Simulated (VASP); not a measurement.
# CdO (P6_3mc) in VASP: notebook

One crystal, CdO, is run at these levels: PBEsol, RPBE, revPBE; tasks: band structure.

Program: VASP 6.6.1. These are calculated values, not measurements. Logs are shortened: lines on timing, memory, paths and dates and some standing lists are left out, and cuts for length are marked.

## Step 1: The crystal as given

The structure is hexagonal, space group P6_3mc (No. 186). The conventional cell has a = 3.644 Å, b = 3.644 Å, c = 5.728 Å, α = 90.00°, β = 90.00°, γ = 120.00°. Around Cd (site symmetry 3m) lie 4 O at 2.20 to 2.22 Å. O (site symmetry 3m) is surrounded by 4 Cd at 2.20 to 2.22 Å.

Measurements of this composition are mostly on another form, of space group No. 225.

## Step 2: Band structure, PBEsol, spin-orbit coupling, no magnetisation

Input file POSCAR:

```
CdO
1.0
    3.6438946123      0.0000000000      0.0000000000
   -1.8219473062      3.1557053030      0.0000000000
    0.0000000000      0.0000000000      5.7284941100
Cd O
2 2
Direct
    0.3333333333      0.6666666667      0.9986615200
    0.6666666667      0.3333333333      0.4986615200
    0.3333333333      0.6666666667      0.3862384800
    0.6666666667      0.3333333333      0.8862384800
```

Input file INCAR.step1:

```
SYSTEM = CdO
  PREC = Accurate
  ENCUT = 520
  EDIFF = 1E-7
  ISMEAR = -1
  SIGMA = 0.05
  LREAL = .False.
  LASPH = .True.
  NELM = 60
  ALGO = Normal
  ISIF = 2
  LWAVE = .False.
  LCHARG = .True.
  MAGMOM = 0 0 0 0 0 0 0 0 0 0 0 0
  LORBIT = 11
  LSORBIT = .True.
  GGA_COMPAT = .False.
  GGA = PS
  NBANDS = 50
```

Input file KPOINTS.step1:

```
regular mesh
0
Gamma
  6 6 4
  0 0 0
```

Input file INCAR.step2:

```
SYSTEM = CdO
  PREC = Accurate
  ENCUT = 520
  EDIFF = 1E-7
  ISMEAR = 0
  SIGMA = 0.05
  LREAL = .False.
  LASPH = .True.
  NELM = 60
  ALGO = Normal
  ISIF = 2
  LWAVE = .False.
  LCHARG = .False.
  MAGMOM = 0 0 0 0 0 0 0 0 0 0 0 0
  LORBIT = 11
  LSORBIT = .True.
  GGA_COMPAT = .False.
  GGA = PS
  NBANDS = 50
  ICHARG = 11
```

Input file KPOINTS.step2:

```
path GMKGALHA,LM,KH
15
line-mode
reciprocal
 0.0000000000  0.0000000000  0.0000000000  G
 0.5000000000  0.0000000000  0.0000000000  M

 0.5000000000  0.0000000000  0.0000000000  M
 0.3333333333  0.3333333333  0.0000000000  K

 0.3333333333  0.3333333333  0.0000000000  K
 0.0000000000  0.0000000000  0.0000000000  G

 0.0000000000  0.0000000000  0.0000000000  G
 0.0000000000  0.0000000000  0.5000000000  A

 0.0000000000  0.0000000000  0.5000000000  A
 0.5000000000  0.0000000000  0.5000000000  L

 0.5000000000  0.0000000000  0.5000000000  L
 0.3333333333  0.3333333333  0.5000000000  H

 0.3333333333  0.3333333333  0.5000000000  H
 0.0000000000  0.0000000000  0.5000000000  A

 0.5000000000  0.0000000000  0.5000000000  L
 0.5000000000  0.0000000000  0.0000000000  M

 0.3333333333  0.3333333333  0.0000000000  K
 0.3333333333  0.3333333333  0.5000000000  H
```

Potentials or basis: VASP PAW PBE potentials, release 64 (Cd, O).

Command:

```sh
$ cat potpaw_PBE.64/Cd/POTCAR potpaw_PBE.64/O/POTCAR > POTCAR
$ cp INCAR.step1 INCAR
$ cp KPOINTS.step1 KPOINTS
$ mpirun -np 1 vasp_ncl > vasp.out
$ cp INCAR.step2 INCAR
$ cp KPOINTS.step2 KPOINTS
$ mpirun -np 1 vasp_ncl > vasp.out
```

OUTCAR:

```text
SYSTEM = CdO
   PREC = Accurate
   ENCUT = 520
   EDIFF = 1E-7
   ISMEAR = 0
   LREAL = .False.
   LASPH = .True.
   NELM = 60
   ISIF = 2
   LORBIT = 11
   LSORBIT = .True.
   GGA = PS
   ICHARG = 11

 ion  position               nearest neighbor table
   1  0.333  0.667  0.999-   4 2.20   4 2.20   4 2.20   3 2.22   2 3.55   2 3.55   2 3.55   2 3.55
                             2 3.55   2 3.55
   2  0.667  0.333  0.499-   3 2.20   3 2.20   3 2.20   4 2.22   1 3.55   1 3.55   1 3.55   1 3.55
                             1 3.55   1 3.55
   3  0.333  0.667  0.386-   2 2.20   2 2.20   2 2.20   1 2.22
   4  0.667  0.333  0.886-   1 2.20   1 2.20   1 2.20   2 2.22

  LATTYP: Found a hexagonal cell.
 ALAT       =     3.6438946123
 C/A-ratio  =     1.5720800735

  Lattice vectors:

 A1 = (   3.6438946123,   0.0000000000,   0.0000000000)
 A2 = (  -1.8219473062,   3.1557053030,   0.0000000000)
 A3 = (   0.0000000000,   0.0000000000,   5.7284941100)

Analysis of symmetry for initial positions (statically):
=====================================================================
 Subroutine PRICEL returns:
 Original cell was already a primitive cell.

 Routine SETGRP: Setting up the symmetry group for a
 hexagonal supercell.

 Subroutine GETGRP returns: Found 12 space group operations
 (whereof  6 operations were pure point group operations)
 out of a pool of 24 trial point group operations.

The static configuration has the point symmetry C_3v.
 The point group associated with its full space group is C_6v.

Analysis of symmetry for dynamics (positions and initial velocities):
=====================================================================
 Subroutine PRICEL returns:
 Original cell was already a primitive cell.

 Routine SETGRP: Setting up the symmetry group for a
 hexagonal supercell.

 Subroutine GETGRP returns: Found 12 space group operations
 (whereof  6 operations were pure point group operations)
 out of a pool of 24 trial point group operations.

The dynamic configuration has the point symmetry C_3v.
 The point group associated with its full space group is C_6v.

Analysis of structural, dynamic, and magnetic symmetry:
=====================================================================
 Subroutine PRICEL returns:
[... 1396 lines left out ...]
  Total       -0.6239953     -0.6239953     -0.5951652      0.0000000     -0.0000000      0.0000000
  in kB      -15.1771141    -15.1771141    -14.4758940      0.0000000     -0.0000000      0.0000000
  external PRESSURE =     -14.9433741 kB  Pullay stress =       0.0000000 kB

 VOLUME and BASIS-vectors are now :
 -----------------------------------------------------------------------------
  energy-cutoff  :      520.00
  volume of cell :       65.87
      direct lattice vectors                 reciprocal lattice vectors
     3.643894612  0.000000000  0.000000000     0.274431647  0.158443185  0.000000000
    -1.821947306  3.155705303  0.000000000     0.000000000  0.316886371  0.000000000
     0.000000000  0.000000000  5.728494110     0.000000000  0.000000000  0.174565947

 POSITION                                       TOTAL-FORCE (eV/Angst)
 -----------------------------------------------------------------------------------
     -0.00000      2.10380      5.72083         0.000000     -0.000000      0.153038
      1.82195      1.05190      2.85658        -0.000000      0.000000      0.153038
     -0.00000      2.10380      2.21256         0.000000      0.000000     -0.153038
      1.82195      1.05190      5.07681         0.000000      0.000000     -0.153038
 -----------------------------------------------------------------------------------
    total drift:                               -0.000000      0.000000     -0.021058

  FREE ENERGIE OF THE ION-ELECTRON SYSTEM (eV)
  ---------------------------------------------------
  free  energy   TOTEN  =       -16.4311913171 eV

  energy  without entropy=      -16.4287714710  energy(sigma->0) =      -16.42998139

 Spin-Orbit-Coupling matrix elements

 Ion:    1  E_soc:     -0.0544576
 l=   1
     0.0000000    -0.0019656    -0.0019800
    -0.0019656     0.0000000    -0.0019656
    -0.0019800    -0.0019656     0.0000000
 l=   2
     0.0000000    -0.0013696     0.0000000    -0.0013696    -0.0060882
    -0.0013696     0.0000000    -0.0042506    -0.0012497    -0.0013696
     0.0000000    -0.0042506     0.0000000    -0.0042506     0.0000000
    -0.0013696    -0.0012497    -0.0042506     0.0000000    -0.0013696
    -0.0060882    -0.0013696     0.0000000    -0.0013696     0.0000000
 l=   3
     0.0000000     0.0000000     0.0000000     0.0000000     0.0000000     0.0000000     0.0000000
     0.0000000     0.0000000     0.0000000     0.0000000     0.0000000     0.0000000     0.0000000
     0.0000000     0.0000000     0.0000000     0.0000000     0.0000000     0.0000000     0.0000000
     0.0000000     0.0000000     0.0000000     0.0000000     0.0000000     0.0000000     0.0000000
[... 49 lines left out ...]
 l=   2
     0.0000000     0.0000000     0.0000000     0.0000000     0.0000000
     0.0000000     0.0000000     0.0000000     0.0000000     0.0000000
     0.0000000     0.0000000     0.0000000     0.0000000     0.0000000
     0.0000000     0.0000000     0.0000000     0.0000000     0.0000000
     0.0000000     0.0000000     0.0000000     0.0000000     0.0000000
 l=   3
     0.0000000     0.0000000     0.0000000     0.0000000     0.0000000     0.0000000     0.0000000
     0.0000000     0.0000000     0.0000000     0.0000000     0.0000000     0.0000000     0.0000000
     0.0000000     0.0000000     0.0000000     0.0000000     0.0000000     0.0000000     0.0000000
     0.0000000     0.0000000     0.0000000     0.0000000     0.0000000     0.0000000     0.0000000
     0.0000000     0.0000000     0.0000000     0.0000000     0.0000000     0.0000000     0.0000000
     0.0000000     0.0000000     0.0000000     0.0000000     0.0000000     0.0000000     0.0000000
     0.0000000     0.0000000     0.0000000     0.0000000     0.0000000     0.0000000     0.0000000

 total charge

# of ion       s       p       d       tot
------------------------------------------
    1        0.368   0.290   9.619  10.277
    2        0.368   0.290   9.619  10.277
    3        1.561   3.353   0.000   4.914
    4        1.561   3.353   0.000   4.914
--------------------------------------------------
tot          3.858   7.285  19.238  30.382

 magnetization (x)

# of ion       s       p       d       tot
------------------------------------------
    1       -0.000   0.000   0.000  -0.000
    2        0.000   0.000   0.000   0.000
    3        0.000   0.000   0.000   0.000
    4        0.000   0.000   0.000   0.000
--------------------------------------------------
tot          0.000   0.000   0.000   0.000

 magnetization (y)

# of ion       s       p       d       tot
------------------------------------------
    1        0.000   0.000   0.000   0.000
    2        0.000   0.000   0.000   0.000
    3        0.000   0.000   0.000   0.000
    4        0.000   0.000   0.000   0.000
--------------------------------------------------
tot          0.000   0.000   0.000   0.000

 magnetization (z)

# of ion       s       p       d       tot
------------------------------------------
    1        0.000  -0.000  -0.000  -0.000
    2        0.000  -0.000  -0.000  -0.000
    3        0.000   0.000   0.000   0.000
    4        0.000  -0.000   0.000  -0.000
--------------------------------------------------
tot          0.000  -0.000  -0.000  -0.000
```

OSZICAR.step1:

```text
N       E                     dE             d eps       ncg     rms          rms(c)
DAV:   1     0.314491060236E+03    0.31449E+03   -0.19120E+04  2800   0.143E+03
DAV:   2     0.876697563156E+00   -0.31361E+03   -0.29832E+03  3088   0.395E+02
DAV:   3    -0.201336407360E+02   -0.21010E+02   -0.20810E+02  3172   0.109E+02
DAV:   4    -0.203332457179E+02   -0.19960E+00   -0.19944E+00  3008   0.108E+01
DAV:   5    -0.203341433835E+02   -0.89767E-03   -0.89756E-03  3170   0.654E-01    0.153E+01
DAV:   6    -0.169079023123E+02    0.34262E+01   -0.10308E+01  3972   0.502E+01    0.117E+01
DAV:   7    -0.169000674782E+02    0.78348E-02   -0.22818E+00  2840   0.132E+01    0.671E+00
DAV:   8    -0.168737428440E+02    0.26325E-01   -0.54763E-01  2898   0.530E+00    0.150E+00
DAV:   9    -0.168366793038E+02    0.37064E-01   -0.75563E-02  3862   0.279E+00    0.301E-01
DAV:  10    -0.168375176780E+02   -0.83837E-03   -0.10469E-02  2860   0.770E-01    0.149E-01
DAV:  11    -0.168375617709E+02   -0.44093E-04   -0.36877E-04  3182   0.136E-01    0.545E-02
DAV:  12    -0.168376478748E+02   -0.86104E-04   -0.18280E-04  2934   0.109E-01    0.377E-02
DAV:  13    -0.168376411022E+02    0.67726E-05   -0.53518E-05  3204   0.787E-02    0.173E-02
DAV:  14    -0.168376408013E+02    0.30085E-06   -0.44253E-06  2966   0.230E-02    0.372E-03
DAV:  15    -0.168376409430E+02   -0.14170E-06   -0.93014E-07  2984   0.816E-03    0.378E-03
DAV:  16    -0.168376408447E+02    0.98373E-07   -0.44464E-07  2764   0.635E-03
   1 F= -.16837641E+02 E0= -.16836603E+02  d E =-.207513E-02  mag=     0.0000    -0.0000    -0.0000
```

It took 10 min on 1 thread of Intel Xeon Platinum 8488C (Sapphire Rapids), shared host; peak memory 0.73 GiB.

Caveat: the log is that of the step along the path at fixed density, whose energy, stress, charges and moments have no meaning; the PAW data sets were made with another functional, which shifts forces and pressure a little.

## Step 3: Band structure, RPBE

POSCAR is that of step 2.

Input file INCAR.step1:

```
SYSTEM = CdO
PREC     = Accurate       ! precision mode
ENCUT    = 520            ! plane-wave cutoff, eV
EDIFF    = 1E-6           ! SCF threshold, eV
ISMEAR   = -1             ! smearing method
SIGMA    = 0.05           ! smearing width, eV
LREAL    = .FALSE.        ! projectors in reciprocal space
LASPH    = .TRUE.         ! aspherical terms in the spheres
NELM     = 60             ! most SCF steps
ALGO     = Normal         ! electronic algorithm
ISIF     = 2              ! what is computed and relaxed
LWAVE    = .FALSE.        ! write WAVECAR
LCHARG   = .TRUE.         ! write CHGCAR
GGA      = RP             ! functional
NBANDS   = 26             ! bands
```

Input file KPOINTS.step1:

```
Automatic mesh
0
G
  8 8 5
  0 0 0
```

Input file INCAR.step2:

```
SYSTEM = CdO
PREC     = Accurate       ! precision mode
ENCUT    = 520            ! plane-wave cutoff, eV
EDIFF    = 1E-6           ! SCF threshold, eV
ISMEAR   = 0              ! smearing method
SIGMA    = 0.05           ! smearing width, eV
LREAL    = .FALSE.        ! projectors in reciprocal space
LASPH    = .TRUE.         ! aspherical terms in the spheres
NELM     = 60             ! most SCF steps
ALGO     = Normal         ! electronic algorithm
ISIF     = 2              ! what is computed and relaxed
LWAVE    = .FALSE.        ! write WAVECAR
LCHARG   = .FALSE.        ! write CHGCAR
GGA      = RP             ! functional
NBANDS   = 26             ! bands
ICHARG   = 11             ! starting density
```

Edit KPOINTS.step2 of step 2 so:

```diff
@@ -1,3 +1,3 @@
 path GMKGALHA,LM,KH
-15
+20
 line-mode
```

Potentials or basis: VASP PAW PBE potentials, release 64 (Cd, O).

Command:

```sh
$ cat potpaw_PBE.64/Cd/POTCAR potpaw_PBE.64/O/POTCAR > POTCAR
$ cp INCAR.step1 INCAR
$ cp KPOINTS.step1 KPOINTS
$ mpirun -np 1 vasp_std > vasp.out
$ cp INCAR.step2 INCAR
$ cp KPOINTS.step2 KPOINTS
$ mpirun -np 1 vasp_std > vasp.out
```

It took 2.4 min on 1 thread of Intel Xeon Platinum 8488C (Sapphire Rapids), shared host; peak memory 0.36 GiB.

Results (log left out):

```yaml
Band_gap_along_the_path: none (metal or under the smearing width)
```

Levels at the corners of the path, in eV from the Fermi level:
```
point  band 14  band 15  band 16  band 17  band 18  band 19  band 20  band 21  band 22  band 23
    Γ    -0.71    -0.71    -0.22    -0.12    -0.08    -0.08     4.07     6.74    11.71    11.71
    M    -3.13    -2.32    -1.89    -1.04    -0.82     4.37     5.80     7.10     7.17     9.08
    M    -3.13    -2.32    -1.89    -1.04    -0.82     4.37     5.80     7.10     7.17     9.08
    K    -3.23    -3.12    -1.56    -1.56    -1.49     5.97     5.97     6.95     7.61     9.46
    K    -3.23    -3.12    -1.56    -1.56    -1.49     5.97     5.97     6.95     7.61     9.46
    Γ    -0.71    -0.71    -0.22    -0.12    -0.08    -0.08     4.07     6.74    11.71    11.71
    Γ    -0.71    -0.71    -0.22    -0.12    -0.08    -0.08     4.07     6.74    11.71    11.71
    A    -2.21    -0.39    -0.39    -0.39    -0.39     2.33     2.33     8.98     8.98    11.83
    A    -2.21    -0.39    -0.39    -0.39    -0.39     2.33     2.33     8.98     8.98    11.83
    L    -3.58    -1.32    -1.32    -1.11    -1.11     4.89     4.89     6.68     6.68    10.32
    L    -3.58    -1.32    -1.32    -1.11    -1.11     4.89     4.89     6.68     6.68    10.32
    H    -3.42    -2.26    -2.26    -1.00    -1.00     6.60     6.60     7.13     7.13     7.17
    H    -3.42    -2.26    -2.26    -1.00    -1.00     6.60     6.60     7.13     7.13     7.17
    A    -2.21    -0.39    -0.39    -0.39    -0.39     2.33     2.33     8.98     8.98    11.83
    L    -3.58    -1.32    -1.32    -1.11    -1.11     4.89     4.89     6.68     6.68    10.32
    M    -3.13    -2.32    -1.89    -1.04    -0.82     4.37     5.80     7.10     7.17     9.08
    K    -3.23    -3.12    -1.56    -1.56    -1.49     5.97     5.97     6.95     7.61     9.46
    H    -3.42    -2.26    -2.26    -1.00    -1.00     6.60     6.60     7.13     7.13     7.17
```

Caveat: the log is that of the step along the path at fixed density, whose energy, stress, charges and moments have no meaning; the PAW data sets were made with another functional, which shifts forces and pressure a little.

## Step 4: Band structure, revPBE

POSCAR is that of step 3.

Input file INCAR.step1:

```
SYSTEM = CdO
  ALGO = Normal
  EDIFF = 1E-7
  ENCUT = 520
  GGA = RE
  ISIF = 2
  ISMEAR = -1
  LASPH = .TRUE.
  LCHARG = .TRUE.
  LREAL = .FALSE.
  LWAVE = .FALSE.
  NBANDS = 26
  NELM = 80
  PREC = Accurate
  SIGMA = 0.05
```

Input file KPOINTS.step1:

```
k-points
0
G
  8 8 5
  0 0 0
```

Input file INCAR.step2:

```
SYSTEM = CdO
  ALGO = Normal
  EDIFF = 1E-7
  ENCUT = 520
  GGA = RE
  ICHARG = 11
  ISIF = 2
  ISMEAR = 0
  LASPH = .TRUE.
  LCHARG = .FALSE.
  LREAL = .FALSE.
  LWAVE = .FALSE.
  NBANDS = 26
  NELM = 80
  PREC = Accurate
  SIGMA = 0.05
```

KPOINTS.step2 is that of step 3.

Command:

```sh
$ cat potpaw_PBE.64/Cd/POTCAR potpaw_PBE.64/O/POTCAR > POTCAR
$ cp INCAR.step1 INCAR
$ cp KPOINTS.step1 KPOINTS
$ mpirun -np 1 vasp_std > vasp.out
$ cp INCAR.step2 INCAR
$ cp KPOINTS.step2 KPOINTS
$ mpirun -np 1 vasp_std > vasp.out
```

Run time: 2.5 min. Hardware: 1 thread of Intel Xeon Platinum 8488C (Sapphire Rapids), shared host; peak memory 0.36 GiB.

The run converged. Its results:

```yaml
Band_gap_along_the_path: none (metal or under the smearing width)
```

Levels at the corners of the path, in eV from the Fermi level:
```
point  band 15  band 16  band 17  band 18  band 19  band 20  band 21  band 22
    Γ    -0.71    -0.23    -0.13    -0.08    -0.08     4.04     6.71    11.68
    M    -2.32    -1.89    -1.04    -0.82     4.35     5.76     7.08     7.13
    M    -2.32    -1.89    -1.04    -0.82     4.35     5.76     7.08     7.13
    K    -3.13    -1.57    -1.57    -1.49     5.94     5.94     6.91     7.57
    K    -3.13    -1.57    -1.57    -1.49     5.94     5.94     6.91     7.57
    Γ    -0.71    -0.23    -0.13    -0.08    -0.08     4.04     6.71    11.68
    Γ    -0.71    -0.23    -0.13    -0.08    -0.08     4.04     6.71    11.68
    A    -0.39    -0.39    -0.39    -0.39     2.30     2.30     8.95     8.95
    A    -0.39    -0.39    -0.39    -0.39     2.30     2.30     8.95     8.95
    L    -1.32    -1.32    -1.11    -1.11     4.86     4.86     6.65     6.65
    L    -1.32    -1.32    -1.11    -1.11     4.86     4.86     6.65     6.65
    H    -2.27    -2.27    -1.00    -1.00     6.58     6.58     7.09     7.09
    H    -2.27    -2.27    -1.00    -1.00     6.58     6.58     7.09     7.09
    A    -0.39    -0.39    -0.39    -0.39     2.30     2.30     8.95     8.95
    L    -1.32    -1.32    -1.11    -1.11     4.86     4.86     6.65     6.65
    M    -2.32    -1.89    -1.04    -0.82     4.35     5.76     7.08     7.13
    K    -3.13    -1.57    -1.57    -1.49     5.94     5.94     6.91     7.57
    H    -2.27    -2.27    -1.00    -1.00     6.58     6.58     7.09     7.09
```

Caveat: the log is that of the step along the path at fixed density, whose energy, stress, charges and moments have no meaning; the PAW data sets were made with another functional, which shifts forces and pressure a little.
